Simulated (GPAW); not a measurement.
AgI:

```
CELL_PARAMETERS angstrom
0.00000 3.08450 3.08450
3.08450 0.00000 3.08450
3.08450 3.08450 0.00000
ATOMIC_POSITIONS crystal
I 0.50000 0.50000 0.50000
Ag 0.00000 0.00000 0.00000
```

Measurements of this composition are mostly on another form, of space group No. 229.

Base run:

| Item | Value |
| --- | --- |
| Program | GPAW 26.7.0 |
| Functional | PBE |
| Potentials or basis | GPAW PAW data sets (gpaw-data 1.2.1) |
| Cutoff | 600 eV |
| Basis | pw |
| k mesh | 8 × 8 × 8 |
| Occupations | gaussian, width 0.02 eV |
| Spin | no spin polarisation |

Its results: band gap on the k mesh 0.72 eV, indirect (least direct gap 2.28 eV); pressure 0.0 GPa.

Task: The run is repeated on the same cell with these changes: functional from PBE to LDA; potentials or basis from GPAW PAW data sets (gpaw-data 1.2.1) to the program's PAW data sets (release 1.2.1) made for this functional. What comes out?

Result: Band gap on the k mesh 0.51 eV, indirect (least direct gap 2.01 eV); pressure -5.0 GPa.

Caveats: spin-orbit coupling is left out, which moves the levels of the heavy elements.

A k mesh can miss the band edges.

Wall times with 2 atoms in the input: LDA single point, 20 s; PBE single point, 21 s. They ran on one thread of Arm Neoverse V1. The times give a sense of scale, and aren't a controlled comparison. The hosts were shared with other jobs, which can slow a run.
